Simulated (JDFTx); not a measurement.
**HgS: relaxation of cell and atoms with PBE+D2**

HgS:

```
Hg S
1.0
     0.00000    2.92585    2.92585
     2.92585    0.00000    2.92585
     2.92585    2.92585    0.00000
Hg S
1 1
Direct
  0.00000 0.00000 0.00000
  0.75000 0.75000 0.75000
```

Measurements of this composition are mostly on another form, of space group No. 152.

| Property | Result |
| --- | --- |
| Program | JDFTx 1.7.0 (patched build) |
| Task | relaxation of cell and atoms |
| Functional | PBE |
| Dispersion | D2 |
| Potentials or basis | PseudoDojo-SR-PBE-0.5-standard with smoothed tails |
| Cutoff | 898 eV |
| Density cutoff | 7184 eV |
| k mesh | 8 × 8 × 8 |
| Occupations | fermi-dirac, width 0.05 eV |
| Spin | no spin polarisation |
| Local potential set to -Z/r beyond | 6 bohr |
| Bands | 19 |
| Density cutoff over wavefunction cutoff | 8 |
| Max SCF steps | 100 |
| SCF threshold on the energy | 1e-09 Ha |
| Solver of the electrons | scf |
| Further solve for the empty bands | no |

| Quantity | Value |
| --- | --- |
| Relaxed volume | 24.97 Å³/atom |
| Relaxed cell | a = 4.134 Å, b = 4.134 Å, c = 4.134 Å, α = 60.00°, β = 60.00°, γ = 60.00° |
| Space group after relaxing (to 0.05 Å) | F-43m (No. 216) |
| Energy gained by relaxing | 0.0 meV/atom |
| Ionic steps | 5 |
| Pressure after relaxing | 0.0 GPa |
| Band gap on the k mesh | none (metal or under the smearing width) |

Final structure:
```
Hg S
1.0
     0.00000    2.92291    2.92291
     2.92291    0.00000    2.92291
     2.92291    2.92291    0.00000
Hg S
1 1
Direct
  0.00000 0.00000 0.00000
  0.75000 0.75000 0.75000
```

Levels at points of the mesh, in eV from the Fermi level:
| k point | band 10 | band 11 | band 12 | band 13 | band 14 | band 15 | band 16 | band 17 |
| --- | --- | --- | --- | --- | --- | --- | --- | --- |
| (0.00, 0.00, 0.00) | -6.25 | -0.50 | -0.06 | -0.06 | -0.06 | 5.94 | 5.94 | 5.94 |
| (0.00, 0.00, 0.50) | -5.84 | -5.60 | -1.04 | -1.04 | 1.55 | 6.69 | 6.69 | 6.88 |
| (0.00, 0.50, 0.50) | -5.81 | -4.93 | -2.40 | -2.40 | 3.18 | 3.37 | 8.46 | 10.20 |

It took 6.8 min on 1 thread of Arm Neoverse V1 (shared host), peak memory 0.14 GiB.

Caveat: pairwise dispersion overbinds metals, which lowers pressure and volume. The run has no spin-orbit coupling, so splittings on Hg are missing.
